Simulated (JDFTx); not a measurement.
# Pa (I4/mmm) in JDFTx: reference runs

Reference runs on Pa: the cell as given and a disturbed copy.

All numbers are computed with JDFTx 1.7.0 (patched build); they aren't measurements. Logs are shortened: lines on timing, memory, paths and dates and some standing lists are left out, and cuts for length are marked. The log counts tension as positive stress, the text compression.

## (1) The crystal as given

The structure is tetragonal, space group I4/mmm (No. 139). Conventional cell: a = 3.925 Å, b = 3.925 Å, c = 3.238 Å, α = 90.00°, β = 90.00°, γ = 90.00°. Around Pa (site symmetry 4/mmm) lie 10 Pa at 3.21 to 3.24 Å.

## (2) Single point, PBE

Pa.in

```
lattice \
   -3.7085875196     3.7085875196     3.7085875196 \
    3.7085875196    -3.7085875196     3.7085875196 \
    3.0594665958     3.0594665958    -3.0594665958
coords-type Lattice
ion Pa     0.0000000000     0.0000000000     0.0000000000 1

ion-species pseudo/Pa.upf
elec-cutoff 42
elec-ex-corr gga-PBE
kpoint-folding 11 11 11
elec-smearing Fermi 0.0018374661
elec-n-bands 18
electronic-SCF nIterations 100 energyDiffThreshold 1e-08
electronic-minimize nIterations 30 energyDiffThreshold 1e-7
converge-empty-states yes
forces-output-coords Cartesian

dump-name run.$VAR
dump End Ecomponents EigStats BandEigs Kpoints Forces Stress
```

Potentials or basis: unnamed-code-NC-SR-PBE.

Started as:

```
$ jdftx -c 1 -i Pa.in -o Pa.out
```

Output:

```text
[... set-up lines left out ...]
LCAOMinimize: Iter:   0  F: -189.3007189602947449  |grad|_K:  2.218e-03  alpha:  1.000e+00
	FillingsUpdate:  mu: +0.793511089  nElectrons: 23.000000
LCAOMinimize: Iter:   1  F: -189.3555526309963568  |grad|_K:  2.014e-03  alpha:  1.628e-01  linmin: -1.261e-01  cgtest:  8.532e-01
LCAOMinimize: 	Wrong curvature in test step, increasing alphaT to 4.884423e-01.
[... 19 lines of inner loops ...]
LCAOMinimize: Iter:   8  F: -189.4795107443398763  |grad|_K:  5.074e-07  alpha:  5.080e-01  linmin: -2.362e-05  cgtest: -2.996e-02
	FillingsUpdate:  mu: +0.895718269  nElectrons: 23.000000
LCAOMinimize: Iter:   9  F: -189.4795107495635023  |grad|_K:  1.677e-07  alpha:  6.080e-01  linmin: -4.334e-04  cgtest:  3.563e-03
LCAOMinimize: Converged (|Delta F|<1.000000e-06 for 2 iters).

-------- Electronic minimization -----------
Will mix electronic density at each iteration.
	FillingsUpdate:  mu: +0.895718269  nElectrons: 23.000000
	FillingsUpdate:  mu: +0.893835970  nElectrons: 23.000000
SCF: Cycle:  0   F: -189.511517331806260   dF: -3.201e-02   |Residual|: 2.160e-02   |deigs|: 3.054e-03
	FillingsUpdate:  mu: +0.895930707  nElectrons: 23.000000
SCF: Cycle:  1   F: -189.513525666271391   dF: -2.008e-03   |Residual|: 1.173e-02   |deigs|: 4.161e-03
	FillingsUpdate:  mu: +0.895999465  nElectrons: 23.000000
SCF: Cycle:  2   F: -189.513729402319854   dF: -2.037e-04   |Residual|: 4.894e-03   |deigs|: 3.930e-04
	FillingsUpdate:  mu: +0.895611034  nElectrons: 23.000000
SCF: Cycle:  3   F: -189.513756446609392   dF: -2.704e-05   |Residual|: 7.191e-04   |deigs|: 6.269e-04
	FillingsUpdate:  mu: +0.895720053  nElectrons: 23.000000
SCF: Cycle:  4   F: -189.513771798574140   dF: -1.535e-05   |Residual|: 5.168e-04   |deigs|: 1.991e-04
	FillingsUpdate:  mu: +0.895658647  nElectrons: 23.000000
SCF: Cycle:  5   F: -189.513782486810157   dF: -1.069e-05   |Residual|: 2.976e-04   |deigs|: 1.183e-04
	FillingsUpdate:  mu: +0.895608073  nElectrons: 23.000000
SCF: Cycle:  6   F: -189.513789080323818   dF: -6.594e-06   |Residual|: 3.101e-04   |deigs|: 8.772e-05
	FillingsUpdate:  mu: +0.895520243  nElectrons: 23.000000
SCF: Cycle:  7   F: -189.513794515733593   dF: -5.435e-06   |Residual|: 7.504e-05   |deigs|: 1.485e-04
	FillingsUpdate:  mu: +0.895413283  nElectrons: 23.000000
SCF: Cycle:  8   F: -189.513798738094124   dF: -4.222e-06   |Residual|: 3.406e-04   |deigs|: 1.833e-04
	FillingsUpdate:  mu: +0.895489833  nElectrons: 23.000000
SCF: Cycle:  9   F: -189.513801364516809   dF: -2.626e-06   |Residual|: 2.664e-04   |deigs|: 1.342e-04
	FillingsUpdate:  mu: +0.895479290  nElectrons: 23.000000
SCF: Cycle: 10   F: -189.513802726116268   dF: -1.362e-06   |Residual|: 3.652e-04   |deigs|: 1.683e-05
	FillingsUpdate:  mu: +0.895499864  nElectrons: 23.000000
SCF: Cycle: 11   F: -189.513803547561594   dF: -8.214e-07   |Residual|: 5.817e-04   |deigs|: 3.711e-05
	FillingsUpdate:  mu: +0.895528682  nElectrons: 23.000000
SCF: Cycle: 12   F: -189.513803939146158   dF: -3.916e-07   |Residual|: 8.567e-04   |deigs|: 5.039e-05
	FillingsUpdate:  mu: +0.895527332  nElectrons: 23.000000
SCF: Cycle: 13   F: -189.513804284978931   dF: -3.458e-07   |Residual|: 1.051e-03   |deigs|: 1.339e-06
	FillingsUpdate:  mu: +0.895519643  nElectrons: 23.000000
SCF: Cycle: 14   F: -189.513804703215442   dF: -4.182e-07   |Residual|: 1.070e-03   |deigs|: 1.321e-05
	FillingsUpdate:  mu: +0.895510090  nElectrons: 23.000000
SCF: Cycle: 15   F: -189.513804953752725   dF: -2.505e-07   |Residual|: 1.068e-03   |deigs|: 1.639e-05
	FillingsUpdate:  mu: +0.895432038  nElectrons: 23.000000
SCF: Cycle: 16   F: -189.513806058444118   dF: -1.105e-06   |Residual|: 6.858e-04   |deigs|: 1.376e-04
	FillingsUpdate:  mu: +0.895444556  nElectrons: 23.000000
SCF: Cycle: 17   F: -189.513805968655987   dF: +8.979e-08   |Residual|: 7.804e-04   |deigs|: 2.214e-05
	FillingsUpdate:  mu: +0.895454963  nElectrons: 23.000000
SCF: Cycle: 18   F: -189.513805829994396   dF: +1.387e-07   |Residual|: 8.801e-04   |deigs|: 1.819e-05
	FillingsUpdate:  mu: +0.895465549  nElectrons: 23.000000
SCF: Cycle: 19   F: -189.513805656302452   dF: +1.737e-07   |Residual|: 9.641e-04   |deigs|: 1.919e-05
	FillingsUpdate:  mu: +0.895456975  nElectrons: 23.000000
SCF: Cycle: 20   F: -189.513805739809840   dF: -8.351e-08   |Residual|: 9.418e-04   |deigs|: 1.516e-05
	FillingsUpdate:  mu: +0.895443067  nElectrons: 23.000000
SCF: Cycle: 21   F: -189.513805898007746   dF: -1.582e-07   |Residual|: 8.877e-04   |deigs|: 2.398e-05
	FillingsUpdate:  mu: +0.895468107  nElectrons: 23.000000
SCF: Cycle: 22   F: -189.513805487984257   dF: +4.100e-07   |Residual|: 1.028e-03   |deigs|: 4.344e-05
	FillingsUpdate:  mu: +0.895407762  nElectrons: 23.000000
SCF: Cycle: 23   F: -189.513806230300077   dF: -7.423e-07   |Residual|: 7.433e-04   |deigs|: 1.045e-04
	FillingsUpdate:  mu: +0.895392396  nElectrons: 23.000000
SCF: Cycle: 24   F: -189.513806380662345   dF: -1.504e-07   |Residual|: 6.760e-04   |deigs|: 2.448e-05
	FillingsUpdate:  mu: +0.895355874  nElectrons: 23.000000
SCF: Cycle: 25   F: -189.513806719032488   dF: -3.384e-07   |Residual|: 4.887e-04   |deigs|: 6.315e-05
	FillingsUpdate:  mu: +0.895326605  nElectrons: 23.000000
SCF: Cycle: 26   F: -189.513806914988578   dF: -1.960e-07   |Residual|: 3.344e-04   |deigs|: 5.084e-05
	FillingsUpdate:  mu: +0.895251817  nElectrons: 23.000000
SCF: Cycle: 27   F: -189.513807089180034   dF: -1.742e-07   |Residual|: 6.715e-05   |deigs|: 1.294e-04
	FillingsUpdate:  mu: +0.895257038  nElectrons: 23.000000
SCF: Cycle: 28   F: -189.513807105129985   dF: -1.595e-08   |Residual|: 4.781e-05   |deigs|: 9.122e-06
	FillingsUpdate:  mu: +0.895260357  nElectrons: 23.000000
SCF: Cycle: 29   F: -189.513807109435021   dF: -4.305e-09   |Residual|: 4.318e-05   |deigs|: 6.227e-06
	FillingsUpdate:  mu: +0.895267731  nElectrons: 23.000000
SCF: Cycle: 30   F: -189.513807115502487   dF: -6.067e-09   |Residual|: 1.281e-05   |deigs|: 1.296e-05
SCF: Converged (|Delta E|<1.000000e-08 for 2 iters).

Setting wave functions to eigenvectors of Hamiltonian
Converging empty states (this may take a while): |deigs|: 9.876e-06

# Stress tensor in Cartesian coordinates [Eh/a0^3]:
[ -3.31517e-06            0            0  ]
[            0 -3.31517e-06            0  ]
[            0            0  9.08687e-05  ]

# Ionic positions in lattice coordinates:
ion Pa   0.000000000000000   0.000000000000000   0.000000000000000 1

# Forces in Cartesian coordinates:
force Pa   0.000000000000000  -0.000000000000000  -0.000000000000000 1

# Energy components:
   Eewald =     -138.1649763453615094
       EH =       35.3308795040561705
     Eloc =     -124.9864791366550207
      Enl =      -13.5426081552814637
      Exc =      -20.8296153626736640
 Exc_core =        3.8028173040072413
       KE =       68.8769222279599376
-------------------------------------
     Etot =     -189.5130599639483080
       TS =        0.0007471515541819
-------------------------------------
        F =     -189.5138071155024875

IonicMinimize: Iter:   0  F: -189.513807115502487  |grad|_K:  0.000e+00
IonicMinimize: Converged (|grad|_K<1.000000e-04).

#--- Lowdin population analysis ---
# oxidation-state Pa +0.013

Dumping 'run.eigStats' ...
	eMin: -2.400902 at state 124 ( [ +0.454545 +0.454545 -0.454545 ] spin 0 )
	HOMO: +0.895194 at state 81 ( [ +0.090909 -0.090909 +0.454545 ] spin 0 )
	mu  : +0.895273
	LUMO: +0.895566 at state 91 ( [ +0.181818 +0.454545 -0.363636 ] spin 0 )
	eMax: +1.030109 at state 84 ( [ +0.181818 +0.181818 -0.181818 ] spin 0 )
	HOMO-LUMO gap: +0.000372
	Optical gap  : +0.001990 at state 106 ( [ +0.272727 +0.272727 -0.272727 ] spin 0 )
Done!
```

It took 5.1 min on 1 thread of Arm Neoverse V2, shared host; peak memory 0.26 GiB.

What came out:

```yaml
Free_energy: -5156.9334 eV
Pressure: -0.8 GPa
Band_gap_on_the_k_mesh: none (metal or under the smearing width)
```

Levels at points of the mesh, in eV from the Fermi level:
```tsv
k point	band 10	band 11	band 12	band 13	band 14	band 15
(0.00, 0.00, 0.00)	-4.66	-0.36	-0.36	-0.15	0.58	1.87
```

Caveat: spin-orbit coupling is left out, which moves the levels of the heavy elements.

## (3) Single point, PBE (cell strained at random at fixed volume)

Pa.in

```
lattice \
   -3.6827247278     3.7379746505     3.6764697344 \
    3.5848180173    -3.7423644843     3.7361094909 \
    2.9741643585     3.2321081951    -3.1651381909
coords-type Lattice
ion Pa    -0.0298700000    -0.0350100000    -0.0315840000 1

ion-species pseudo/Pa.upf
elec-cutoff 42
elec-ex-corr gga-PBE
kpoint-folding 11 11 11
elec-smearing Fermi 0.0018374661
elec-n-bands 18
electronic-SCF nIterations 100 energyDiffThreshold 1e-08
electronic-minimize nIterations 30 energyDiffThreshold 1e-7
converge-empty-states yes
forces-output-coords Cartesian

dump-name run.$VAR
dump End Ecomponents EigStats BandEigs Kpoints Forces Stress ElecDensity Dtot KEdensity
```

Potentials or basis: unnamed-code-NC-SR-PBE.

Started as:

```
$ jdftx -c 1 -i Pa.in -o Pa.out
```

Output:

```text
[... set-up lines left out ...]
LCAOMinimize: Iter:   0  F: -189.2987723668261140  |grad|_K:  9.640e-04  alpha:  1.000e+00
	FillingsUpdate:  mu: +0.792346309  nElectrons: 23.000000
LCAOMinimize: Iter:   1  F: -189.3526801945845079  |grad|_K:  8.738e-04  alpha:  1.612e-01  linmin: -1.325e-01  cgtest:  8.579e-01
LCAOMinimize: 	Wrong curvature in test step, increasing alphaT to 4.836918e-01.
[... 19 lines of inner loops ...]
LCAOMinimize: Iter:   8  F: -189.4784270345838308  |grad|_K:  2.426e-07  alpha:  6.896e-01  linmin:  1.345e-04  cgtest: -2.356e-02
	FillingsUpdate:  mu: +0.895577429  nElectrons: 23.000000
LCAOMinimize: Iter:   9  F: -189.4784270404333313  |grad|_K:  7.552e-08  alpha:  5.640e-01  linmin: -7.540e-04  cgtest:  3.980e-03
LCAOMinimize: Converged (|Delta F|<1.000000e-06 for 2 iters).

-------- Electronic minimization -----------
Will mix electronic density at each iteration.
	FillingsUpdate:  mu: +0.895577429  nElectrons: 23.000000
	FillingsUpdate:  mu: +0.893610646  nElectrons: 23.000000
SCF: Cycle:  0   F: -189.510618365125083   dF: -3.219e-02   |Residual|: 2.156e-02   |deigs|: 3.057e-03
	FillingsUpdate:  mu: +0.895722759  nElectrons: 23.000000
SCF: Cycle:  1   F: -189.512631811790556   dF: -2.013e-03   |Residual|: 1.179e-02   |deigs|: 4.178e-03
	FillingsUpdate:  mu: +0.895785544  nElectrons: 23.000000
SCF: Cycle:  2   F: -189.512781628071480   dF: -1.498e-04   |Residual|: 4.746e-03   |deigs|: 3.510e-04
	FillingsUpdate:  mu: +0.895639232  nElectrons: 23.000000
SCF: Cycle:  3   F: -189.512838178724024   dF: -5.655e-05   |Residual|: 7.299e-04   |deigs|: 1.927e-04
	FillingsUpdate:  mu: +0.895576931  nElectrons: 23.000000
SCF: Cycle:  4   F: -189.512860750063936   dF: -2.257e-05   |Residual|: 4.554e-04   |deigs|: 1.266e-04
	FillingsUpdate:  mu: +0.895494459  nElectrons: 23.000000
SCF: Cycle:  5   F: -189.512877092350294   dF: -1.634e-05   |Residual|: 2.358e-04   |deigs|: 1.466e-04
	FillingsUpdate:  mu: +0.895457983  nElectrons: 23.000000
SCF: Cycle:  6   F: -189.512886437707294   dF: -9.345e-06   |Residual|: 3.477e-04   |deigs|: 5.752e-05
	FillingsUpdate:  mu: +0.895407431  nElectrons: 23.000000
SCF: Cycle:  7   F: -189.512893232983458   dF: -6.795e-06   |Residual|: 3.382e-04   |deigs|: 8.242e-05
	FillingsUpdate:  mu: +0.895391716  nElectrons: 23.000000
SCF: Cycle:  8   F: -189.512897751086598   dF: -4.518e-06   |Residual|: 5.243e-04   |deigs|: 2.358e-05
	FillingsUpdate:  mu: +0.895478120  nElectrons: 23.000000
SCF: Cycle:  9   F: -189.512900361531450   dF: -2.610e-06   |Residual|: 1.159e-03   |deigs|: 1.544e-04
	FillingsUpdate:  mu: +0.895234411  nElectrons: 23.000000
SCF: Cycle: 10   F: -189.512905183020337   dF: -4.821e-06   |Residual|: 1.254e-04   |deigs|: 4.260e-04
	FillingsUpdate:  mu: +0.895205461  nElectrons: 23.000000
SCF: Cycle: 11   F: -189.512906896186422   dF: -1.713e-06   |Residual|: 1.506e-04   |deigs|: 4.648e-05
	FillingsUpdate:  mu: +0.895187345  nElectrons: 23.000000
SCF: Cycle: 12   F: -189.512907995437558   dF: -1.099e-06   |Residual|: 1.544e-04   |deigs|: 2.945e-05
	FillingsUpdate:  mu: +0.895143163  nElectrons: 23.000000
SCF: Cycle: 13   F: -189.512909037446576   dF: -1.042e-06   |Residual|: 5.494e-05   |deigs|: 7.643e-05
	FillingsUpdate:  mu: +0.895190843  nElectrons: 23.000000
SCF: Cycle: 14   F: -189.512909657990093   dF: -6.205e-07   |Residual|: 3.723e-04   |deigs|: 8.356e-05
	FillingsUpdate:  mu: +0.895160780  nElectrons: 23.000000
SCF: Cycle: 15   F: -189.512910221450113   dF: -5.635e-07   |Residual|: 2.953e-04   |deigs|: 5.130e-05
	FillingsUpdate:  mu: +0.895167233  nElectrons: 23.000000
SCF: Cycle: 16   F: -189.512910424657093   dF: -2.032e-07   |Residual|: 3.799e-04   |deigs|: 1.189e-05
	FillingsUpdate:  mu: +0.895138939  nElectrons: 23.000000
SCF: Cycle: 17   F: -189.512910746443225   dF: -3.218e-07   |Residual|: 2.745e-04   |deigs|: 4.875e-05
	FillingsUpdate:  mu: +0.895132645  nElectrons: 23.000000
SCF: Cycle: 18   F: -189.512910874092853   dF: -1.276e-07   |Residual|: 2.943e-04   |deigs|: 1.064e-05
	FillingsUpdate:  mu: +0.895119516  nElectrons: 23.000000
SCF: Cycle: 19   F: -189.512911040384836   dF: -1.663e-07   |Residual|: 2.462e-04   |deigs|: 2.252e-05
	FillingsUpdate:  mu: +0.895126792  nElectrons: 23.000000
SCF: Cycle: 20   F: -189.512911076304277   dF: -3.592e-08   |Residual|: 3.207e-04   |deigs|: 1.259e-05
	FillingsUpdate:  mu: +0.895127887  nElectrons: 23.000000
SCF: Cycle: 21   F: -189.512911119237572   dF: -4.293e-08   |Residual|: 3.621e-04   |deigs|: 1.874e-06
	FillingsUpdate:  mu: +0.895119134  nElectrons: 23.000000
SCF: Cycle: 22   F: -189.512911196737605   dF: -7.750e-08   |Residual|: 3.371e-04   |deigs|: 1.451e-05
	FillingsUpdate:  mu: +0.895041163  nElectrons: 23.000000
SCF: Cycle: 23   F: -189.512911386838653   dF: -1.901e-07   |Residual|: 5.243e-05   |deigs|: 1.334e-04
	FillingsUpdate:  mu: +0.895045796  nElectrons: 23.000000
SCF: Cycle: 24   F: -189.512911407009597   dF: -2.017e-08   |Residual|: 2.284e-05   |deigs|: 7.986e-06
	FillingsUpdate:  mu: +0.895054032  nElectrons: 23.000000
SCF: Cycle: 25   F: -189.512911418890411   dF: -1.188e-08   |Residual|: 2.505e-05   |deigs|: 1.407e-05
	FillingsUpdate:  mu: +0.895050846  nElectrons: 23.000000
SCF: Cycle: 26   F: -189.512911431272329   dF: -1.238e-08   |Residual|: 1.748e-05   |deigs|: 5.309e-06
	FillingsUpdate:  mu: +0.895052942  nElectrons: 23.000000
SCF: Cycle: 27   F: -189.512911438423430   dF: -7.151e-09   |Residual|: 3.167e-05   |deigs|: 3.532e-06
	FillingsUpdate:  mu: +0.895052629  nElectrons: 23.000000
SCF: Cycle: 28   F: -189.512911445656613   dF: -7.233e-09   |Residual|: 3.791e-05   |deigs|: 7.193e-07
SCF: Converged (|Delta E|<1.000000e-08 for 2 iters).

Setting wave functions to eigenvectors of Hamiltonian
Converging empty states (this may take a while): |deigs|: 3.270e-05

# Stress tensor in Cartesian coordinates [Eh/a0^3]:
[ -6.44913e-05  4.53842e-06  4.59993e-05  ]
[  4.53842e-06 -2.98912e-05 -0.000111668  ]
[  4.59993e-05 -0.000111668  0.000147194  ]

# Ionic positions in lattice coordinates:
ion Pa  -0.029870000000000  -0.035010000000000  -0.031584000000000 1

# Forces in Cartesian coordinates:
force Pa   0.000000000000000   0.000000000000000   0.000000000000000 1

# Energy components:
   Eewald =     -138.1917165010436577
       EH =       35.3038602003877813
     Eloc =     -124.9315413606246921
      Enl =      -13.5408704995461484
      Exc =      -20.8291478265434833
 Exc_core =        3.8028171014440422
       KE =       68.8744088983037130
-------------------------------------
     Etot =     -189.5121899876224347
       TS =        0.0007214580341881
-------------------------------------
        F =     -189.5129114456566128

IonicMinimize: Iter:   0  F: -189.512911445656613  |grad|_K:  0.000e+00
IonicMinimize: Converged (|grad|_K<1.000000e-04).

#--- Lowdin population analysis ---
# oxidation-state Pa +0.013

Dumping 'run.eigStats' ...
	eMin: -2.401017 at state 606 ( [ +0.454545 +0.454545 -0.454545 ] spin 0 )
	HOMO: +0.895014 at state 454 ( [ +0.363636 +0.181818 -0.272727 ] spin 0 )
	mu  : +0.895034
	LUMO: +0.895040 at state 587 ( [ +0.454545 +0.272727 -0.181818 ] spin 0 )
	eMax: +1.028812 at state 213 ( [ +0.181818 +0.181818 -0.181818 ] spin 0 )
	HOMO-LUMO gap: +0.000026
	Optical gap  : +0.004565 at state 344 ( [ +0.272727 +0.272727 -0.272727 ] spin 0 )
Done!
```

Wall time 28 min (1 thread of Arm Neoverse V2, shared host); peak memory 1.2 GiB.

What came out:

| Quantity | Value |
| --- | --- |
| Free energy | -5156.9090 eV |
| Pressure | -0.5 GPa |
| Band gap on the k mesh | none (metal or under the smearing width) |

Stress tensor (GPa, compression positive):
```
 1.90 -0.13 -1.35
-0.13  0.88  3.29
-1.35  3.29 -4.33
```

Caveat: spin-orbit coupling is left out, which moves the levels of the heavy elements.
